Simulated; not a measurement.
# MgSc: strain energy, fitted

MgSc, Pm-3m, a = 3.563 Å. The structure is a Materials Project entry; whether it is the stable form wasn't checked. The program: PBEsol, PAW, 420 eV, Γ-centred 12×12×12 mesh on 2 atoms, Gaussian smearing 0.10 eV; no spin polarisation. Series: uniaxial strain along c, with a, b and atoms relaxed; x is the strain in per cent. y is the free energy over the unstrained cell, V0 = 22.618 Å³/atom.

| x (%) | y (meV/atom) |
| --- | --- |
| -3.0 | ? |
| -2.0 | 0.91 |
| -1.0 | 0.21 |
| 0.0 | 0.00 |
| 1.0 | 0.18 |
| 2.0 | 0.69 |
| 3.0 | 1.49 |

Problem. Fit y = c2 x² + c3 x³ to the other rows, turn c2 into a modulus, and predict the missing energy.

Solution. Least squares on the rows shown. y = 0.2016 x² − 0.01228 x³. In eV per unit strain² c2 is 2.016; this is Young's modulus along the axis (E = ½ Y V0 ε²): 2 × 2.016 × 160.2 / (22.618) = 29 GPa. Energies this small carry numerical noise of a few hundredths of a meV. At x = -3.0 the fit asked for gives 2.15 meV/atom. The run gave 2.18 meV/atom, so the fit is 0.03 meV/atom too low, a small miss on the scale of the series.

Wall times with 2 atoms in the input, where recorded: PBEsol single point, 4.1 s; PBEsol cell relaxation (6 runs), 19 to 21 s each. They ran on one thread (processor not recorded). This isn't a like-for-like benchmark. The program was a development build.
